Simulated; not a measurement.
BaSi₂B₂O₈: gradients before and after relaxing the atoms

Start: an entry of the Crystallography Open Database (COD), atoms as given.

```cif
data_structure
_symmetry_space_group_name_H-M 'P 1'
_symmetry_Int_Tables_number 1
_cell_length_a 8.1410
_cell_length_b 8.1760
_cell_length_c 9.0380
_cell_angle_alpha 90.000
_cell_angle_beta 90.000
_cell_angle_gamma 90.000
_cell_volume 601.58
loop_
_atom_site_label
_atom_site_type_symbol
_atom_site_fract_x
_atom_site_fract_y
_atom_site_fract_z
_atom_site_occupancy
Ba1 Ba 0.38853 0.25000 0.08357 1
Ba2 Ba 0.11147 0.75000 0.58357 1
Ba3 Ba 0.88853 0.25000 0.41643 1
Ba4 Ba 0.61147 0.75000 0.91643 1
Si5 Si 0.07232 0.93355 0.18988 1
Si6 Si 0.42768 0.06645 0.68988 1
Si7 Si 0.57232 0.56645 0.31012 1
Si8 Si 0.92768 0.43355 0.81012 1
Si9 Si 0.92768 0.06645 0.81012 1
Si10 Si 0.57232 0.93355 0.31012 1
Si11 Si 0.42768 0.43355 0.68988 1
Si12 Si 0.07232 0.56645 0.18988 1
B13 B 0.27110 0.08550 0.41170 1
B14 B 0.22890 0.91450 0.91170 1
B15 B 0.77110 0.41450 0.08830 1
B16 B 0.72890 0.58550 0.58830 1
B17 B 0.72890 0.91450 0.58830 1
B18 B 0.77110 0.08550 0.08830 1
B19 B 0.22890 0.58550 0.91170 1
B20 B 0.27110 0.41450 0.41170 1
O21 O 0.21810 0.95380 0.07000 1
O22 O 0.28190 0.04620 0.57000 1
O23 O 0.71810 0.54620 0.43000 1
O24 O 0.78190 0.45380 0.93000 1
O25 O 0.78190 0.04620 0.93000 1
O26 O 0.71810 0.95380 0.43000 1
O27 O 0.28190 0.45380 0.57000 1
O28 O 0.21810 0.54620 0.07000 1
O29 O 0.14580 0.96850 0.35401 1
O30 O 0.35420 0.03150 0.85401 1
O31 O 0.64580 0.53150 0.14599 1
O32 O 0.85420 0.46850 0.64599 1
O33 O 0.85420 0.03150 0.64599 1
O34 O 0.64580 0.96850 0.14599 1
O35 O 0.35420 0.46850 0.85401 1
O36 O 0.14580 0.53150 0.35401 1
O37 O 0.42930 0.06530 0.33690 1
O38 O 0.07070 0.93470 0.83690 1
O39 O 0.92930 0.43470 0.16310 1
O40 O 0.57070 0.56530 0.66310 1
O41 O 0.57070 0.93470 0.66310 1
O42 O 0.92930 0.06530 0.16310 1
O43 O 0.07070 0.56530 0.83690 1
O44 O 0.42930 0.43470 0.33690 1
O45 O 0.49660 0.75000 0.31260 1
O46 O 0.00340 0.25000 0.81260 1
O47 O 0.99660 0.75000 0.18740 1
O48 O 0.50340 0.25000 0.68740 1
O49 O 0.20830 0.25000 0.38070 1
O50 O 0.29170 0.75000 0.88070 1
O51 O 0.70830 0.25000 0.11930 1
O52 O 0.79170 0.75000 0.61930 1
```

Sites (sets of like atoms) are named by element and the number of their first atom in this list.

Level of theory: DFT, PBE, plane waves and PAW, scalar-relativistic, 420 eV cutoff, Γ-centred 3×3×3 k-points, Fermi–Dirac smearing 0.02 eV.

The largest force at the start is 0.52 eV/Å. Relaxing the ions at fixed cell moves them by 0.054 Å at most (atom 47, O) and 0.030 Å rms.

| site | atom | moved (Å) | first shell before | first shell after | V_zz before (10²¹ V/m²) | η before |
| --- | --- | --- | --- | --- | --- | --- |
| Ba | 1 | 0.041 | 10 O at 2.62–3.16 Å | 10 O at 2.64–3.19 Å | 9.95 | 0.09 |
| Si | 5 | 0.010 | 4 O at 1.60–1.62 Å | 4 O at 1.62–1.64 Å | 0.82 | 0.87 |
| B | 13 | 0.018 | 4 O at 1.46–1.49 Å | 4 O at 1.46–1.50 Å | -0.30 | 0.72 |
| O21 | 21 | 0.039 | 1 B at 1.47 Å, 1 Si at 1.62 Å, angle 132° | 1 B at 1.48 Å, 1 Si at 1.63 Å, angle 131° | 8.98 | 0.42 |
| O29 | 29 | 0.017 | 1 B at 1.49 Å, 1 Si at 1.62 Å, angle 133° | 1 B at 1.50 Å, 1 Si at 1.64 Å, angle 132° | 8.89 | 0.41 |
| O37 | 37 | 0.033 | 1 B at 1.46 Å, 1 Si at 1.60 Å, angle 142° | 1 B at 1.47 Å, 1 Si at 1.62 Å, angle 141° | 9.59 | 0.28 |
| O45 | 45 | 0.054 | 2 Si at 1.62 Å, angle 135° | 2 Si at 1.64 Å, angle 132° | 7.99 | 0.25 |
| O49 | 49 | 0.028 | 2 B at 1.47 Å, angle 133° | 2 B at 1.46 Å, angle 132° | 9.89 | 0.36 |

(1) What are V_zz and η after the relaxation?

Answers

(1) 

| site | atom | V_zz after | η after | change of V_zz |
| --- | --- | --- | --- | --- |
| Ba | 1 | 10.68 | 0.01 | +0.73 |
| Si | 5 | 0.77 | 0.91 | -0.05 |
| B | 13 | -0.34 | 0.61 | -0.04 |
| O21 | 21 | 8.97 | 0.44 | -0.01 |
| O29 | 29 | 9.02 | 0.43 | +0.13 |
| O37 | 37 | 9.79 | 0.26 | +0.20 |
| O45 | 45 | 8.03 | 0.32 | +0.04 |
| O49 | 49 | 9.79 | 0.38 | -0.10 |

The largest change of V_zz is on Ba, from 9.95 to 10.68. In per cent, |V_zz| changes by +7 on Ba, -6 on Si, -1 to +2 on O (all sites that start above 0.5).

Without spin–orbit coupling (the program notes it for Ba) the gradients can shift by some per cent, and by up to a factor of two, as the program warns.

Of two timed runs behind this (inputs of 52 atoms), the shorter took 2.4 min of wall time and the longer 9.2 min, on one thread of Arm Neoverse V1. Launch command: `dft run input.yaml --threads 1 --pin off --max-ram 3072MiB --backend cpu --events-out ev --progress --plain --runs-dir out`. The hosts were shared with other jobs. The program was a development build.
